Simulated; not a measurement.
## Spin-resolved density of states of CmAs (Fm-3m)

The source of the geometry is a structure as deposited in COD; atoms and cell stay fixed.

Functional, mesh and filling: r²SCAN, 10×10×10 k mesh, Fermi–Dirac smearing of 0.03 eV. LAPW is all-electron LAPW. Site moments are integrated in spheres about the atoms. DFT+U (Dudarev's form): U = 4.0 eV on Cm f.

The run was typed so:

```yaml
crystal:
  lattice:
    - [0.0, 2.9505, 2.9505]
    - [2.9505, 0.0, 2.9505]
    - [2.9505, 2.9505, 0.0]
  atoms:
    - { symbol: Cm, position: [0.5, 0.5, 0.5], spin: 7.0 }
    - { symbol: As, position: [0.0, 0.0, 0.0] }
magnetization:
  spin_polarized: true
kpoints:
  mp_grid: { grid: [10, 10, 10] }
scf:
  occupations: { method: fermi_dirac, width: 0.03 }
hamiltonian:
  xc: r2scan
  pseudopotentials: { kind: all_electron, lapw: { basis_error: 0.001 } }
  hubbard: { sites: [{ species: Cm, l: f, u_eff: 4 }] }
output:
  forces: true
  stress: true
  eigenvalues: true
  hubbard: { sites: [{ species: Cm, l: f }] }
  populations: true
  dos: { projected: true, de: 0.1, e_range: [-10, 8] }
```

Command: `dft run input.yaml --threads 2 --pin off --max-ram 4096MiB --backend cpu --events-out ev --progress --plain --runs-dir out`

Give the density of states by spin, smoothed by a Gaussian of 0.15 eV.


```tsv
E − E_F (eV)	majority (states/eV/cell)	minority (states/eV/cell)
-7.00	0.00	0.00
-6.60	0.00	0.00
-6.20	0.03	0.00
-5.80	6.45	0.00
-5.40	10.46	0.00
-5.00	0.06	0.00
-4.60	0.12	0.03
-4.20	0.31	0.21
-3.80	0.58	0.53
-3.40	0.64	0.66
-3.00	0.43	0.54
-2.60	0.62	0.33
-2.20	1.93	1.45
-1.80	1.19	1.99
-1.40	0.78	1.07
-1.00	0.48	0.55
-0.60	0.26	0.11
-0.20	0.11	0.00
0.20	0.12	0.03
0.60	0.19	0.11
1.00	0.29	0.19
1.40	0.39	0.29
1.80	0.46	0.44
2.20	0.60	0.64
2.60	0.66	0.78
3.00	0.73	0.97
3.40	1.11	4.13
3.80	1.41	8.15
4.20	1.78	2.77
```
Site moments (μB): Cm1 7.03, As2 -0.15. Cell moment 7.00 μB.

Löwdin populations of d and f shells (filled inner shells left out):

```
 shell    up  down
Cm1 6d  1.22  0.94
Cm1 5f  6.98  0.07
```

Further occupied bands lie below the window, the nearest with its top at -9.7 eV.

Spin–orbit coupling is left out although heavy atoms are present. In at least one run the program's final test of stability wasn't made or came to no verdict. With open f shells a run can end in a state that isn't the lowest. The state reached may lie above the lowest one, so it isn't offered as the ground state. These are results for the start and cell typed. The real compound can order otherwise, in a larger cell, or not at all, since semilocal functionals at zero temperature often overstate magnetism.

The run behind this (2 atoms in its input) took 43 s on 2 threads of Arm Neoverse V1, with a peak memory of 0.71 GiB. The host was shared, and the program was a development build.
